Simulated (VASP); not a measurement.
Runs of VASP 6.6.1 on MgO2. The structure is cubic, space group Pa-3 (No. 205). The conventional cell has a = 4.829 Å, b = 4.829 Å, c = 4.829 Å, α = 90.00°, β = 90.00°, γ = 90.00°. Mg (site symmetry -3) has 6 O at 2.07 Å as nearest neighbours. O (site symmetry 3) has 1 O at 1.50 Å as nearest neighbours. The cell is a database's computed one.

```csv
task,level,cell,cutoff (eV),smearing,gap on the mesh (eV),pressure (GPa),relaxed volume (Å³/atom),largest force (eV/Å)
relaxation of cell and atoms,PBEsol+rVV10,relaxed,600,fermi-dirac 0.05 eV,3.90,0.1,9.37,-
relaxation of cell and atoms,RPBE+D4,relaxed,600,fermi-dirac 0.05 eV,3.88,0.0,9.62,0.01
relaxation of cell and atoms,RPBE+D3,relaxed,600,fermi-dirac 0.05 eV,3.82,0.0,9.82,-
relaxation of cell and atoms,PBEsol+D4,relaxed,600,fermi-dirac 0.05 eV,3.93,0.0,9.31,-
relaxation of cell and atoms,RPBE+D3(BJ),relaxed,600,fermi-dirac 0.05 eV,(d),0.0,(c),-
single point,PBE,as given,520,gaussian 0.014 eV,3.95,(a),-,(b)
relaxation of cell and atoms,revPBE+D3,relaxed,600,fermi-dirac 0.05 eV,3.82,0.0,9.78,-
relaxation of cell and atoms,revPBE+D3(BJ),relaxed,600,fermi-dirac 0.05 eV,3.93,0.0,9.51,-
```

Alike in all rows: potentials or basis VASP PAW PBE potentials, release 64 (Mg, O); no spin polarisation; k mesh 6 × 6 × 6.

**Question.** Fill in the values left out.

**Answer.** (a) 5.3; (b) 0.09; (c) 8.93; (d) 4.19.

Caveats: the PAW data sets were made with another functional, which shifts forces and pressure a little (some runs).

A k mesh can miss the band edges.

Time and hardware: 8 timed runs behind this (inputs of 12 atoms) took 69 s to 6.7 min of wall time each (median 5.4 min), on one MPI rank of Intel Xeon Platinum 8375C (Ice Lake). Among them: PBE single point, 69 s; PBEsol+D4 cell relaxation, 5.1 min; RPBE+D3 cell relaxation, 5.5 min; RPBE+D3(BJ) cell relaxation, 6.7 min. The times give a sense of scale, and aren't a controlled comparison. The hosts were shared, so the times are rough.
